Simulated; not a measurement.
## LuP under changes of volume

One of the cells (21.067 Å³/atom); the others are scaled copies at fixed shape and fractional positions:

```
Lu P
1.0
     0.00000    2.76186    2.76186
     2.76186    0.00000    2.76186
     2.76186    2.76186    0.00000
Lu P
1 1
Direct
  0.00000 0.00000 0.00000
  0.50000 0.50000 0.50000
```

The cell comes from a database or a generator and needn't be the stable form of this composition.

```yaml
Program: an electronic-structure code
Functional: B88-PBE
Potentials_or_basis: all-electron LAPW, scalar-relativistic
Cutoff: 209 eV (chosen from the basis error)
Basis_error_allowed: 0.001 eV/atom
k_mesh: 8 × 8 × 8
Occupations: cold, width 0.1 eV
Spin: collinear spin, ferromagnetic start
Starting_moments: "[1.0, 0.0] μB"
Fixed_moment: 1 μB
```

```tsv
volume (Å³/atom)	energy over the lowest point (meV/atom)	pressure (GPa)
19.803	21.31	5.8
20.224	8.89	3.6
20.646	1.96	1.7
21.067	0.00	-0.1
21.488	2.54	-1.8
21.910	?	?
22.331	19.48	-4.6
```

Q: What does the run at 21.910 Å³/atom give?

A: Energy over the lowest point 9.17 meV/atom; pressure -3.2 GPa.

Worked out: A Birch-Murnaghan fit of order 3 (a polynomial in V^(-2/3)) to the other rows has its minimum at 21.03 Å³/atom with B0 = V·E''(V) = 86 GPa and B' = 3.9. It gives 9.17 meV/atom at 21.910 Å³/atom, against the run's 9.17, and -dE/dV = -3.2 GPa, against -3.2.

Energies are extrapolated to zero smearing.

Caveats: the total moment is fixed, so each spin has its own Fermi level.

Run times: 7 timed runs behind this (B88-PBE single point; inputs of 2 atoms) took 23 s of wall time each, on one thread of Arm Neoverse V2. Launch command: `dft run input.yaml --threads 1 --pin off --max-ram 2560MiB --backend cpu --events-out ev --progress --plain --runs-dir out`. The hosts were shared, so the times are rough. The program was a development build.
